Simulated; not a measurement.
# Zr₂SN₂: do energies and stresses tell the same story?

The calculation used DFT r2SCAN, scalar-relativistic, plane waves, PAW.

Settings: cutoff 500 eV, Γ-centred mesh 9×9×4 on the computed 5-atom cell, Gaussian smearing of 0.02 eV; no spin polarisation.

Relaxed cell: P-3m1, a = 3.618 Å, b = 3.618 Å, c = 6.439 Å, α = 90.00°, β = 90.00°, γ = 120.00°, 5 atoms in the primitive cell. Whether it is the stable form of this composition wasn't checked.

Energies at zero smearing and pressures from the stress tensor, at volumes with shape and atoms relaxed:
```json
{"V (Å³/atom)": "13.719", "E − E(first) (meV/atom)": "0.00", "P (GPa)": "11.85"}
{"V (Å³/atom)": "14.157", "E − E(first) (meV/atom)": "-23.42", "P (GPa)": "5.47"}
{"V (Å³/atom)": "14.595", "E − E(first) (meV/atom)": "-30.70", "P (GPa)": "0.01"}
{"V (Å³/atom)": "15.033", "E − E(first) (meV/atom)": "-24.21", "P (GPa)": "-4.64"}
{"V (Å³/atom)": "15.471", "E − E(first) (meV/atom)": "-5.98", "P (GPa)": "-8.58"}
```

Task: Check P = −dE/dV between neighbouring volumes, and get the bulk modulus from the pressures alone.

Result: With 1 eV/Å³ = 160.2 GPa:
```json
{"middle V (Å³/atom)": "13.938", "−ΔE/ΔV (GPa)": "8.569", "mean P (GPa)": "8.658"}
{"middle V (Å³/atom)": "14.376", "−ΔE/ΔV (GPa)": "2.664", "mean P (GPa)": "2.739"}
{"middle V (Å³/atom)": "14.814", "−ΔE/ΔV (GPa)": "-2.375", "mean P (GPa)": "-2.314"}
{"middle V (Å³/atom)": "15.252", "−ΔE/ΔV (GPa)": "-6.670", "mean P (GPa)": "-6.609"}
```

The two differ by 0.09 GPa at most. The mean of two end pressures misses the average over a step by about ΔV² P″/12, up to 0.08 GPa here; with that taken off 0.01 GPa remains. Around V = 14.595 Å³/atom, the two neighbours give B = −V ΔP/ΔV = 14.595 × 10.11 / 0.876 = 168.5 GPa, against B0 = 167.5 GPa from the Birch–Murnaghan fit of the energies.

Wall times with 5 atoms in the input, where recorded: r2SCAN cell relaxation, 22 s; r2SCAN fixed-volume relaxation (4 runs), 23 to 33 s each; r2SCAN single point, 43 s. They ran on one thread (processor not recorded). Launch command: `dft run input.yaml --threads 1 --pin off --max-ram 2560MiB --backend cpu --events-out ev --progress --plain --runs-dir out`. The times give a sense of scale, and aren't a controlled comparison. The program was a development build.
